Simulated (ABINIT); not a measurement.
The system is Cu3Pd.

```
CELL_PARAMETERS angstrom
3.69000 0.00000 0.00000
0.00000 3.69000 0.00000
0.00000 0.00000 3.69000
ATOMIC_POSITIONS crystal
Pd 0.00000 0.00000 0.00000
Cu 0.50000 0.50000 0.00000
Cu 0.50000 0.00000 0.50000
Cu 0.00000 0.50000 0.50000
```

Base run:

- Program: ABINIT 10.8.3 (patched build)
- Functional: LDA
- Potentials or basis: JTH PAW PBE v2.0
- Cutoff: 844 eV
- k mesh: 7 × 7 × 7
- Occupations: fermi-dirac, width 0.05 eV
- Spin: no spin polarisation

Its results: band gap on the k mesh none (metal or under the smearing width); pressure -10.2 GPa.

Problem. The run is repeated on the same cell with these changes: functional from LDA to BLYP. What comes out?

Solution. Band gap on the k mesh none (metal or under the smearing width); pressure 13.0 GPa.

BLYP binds less tightly than LDA, so the same cell stands under more pressure.

Caveats: the PAW data sets were made with another functional, which shifts forces and pressure a little.

Wall-clock times with 4 atoms in the input: LDA band structure, 7.1 min; BLYP band structure, 8.3 min. They ran on one thread of Arm Neoverse V2. Launch command: `abinit run.abi > log 2>&1`. This isn't a like-for-like benchmark. The hosts were shared with other jobs, which can slow a run.
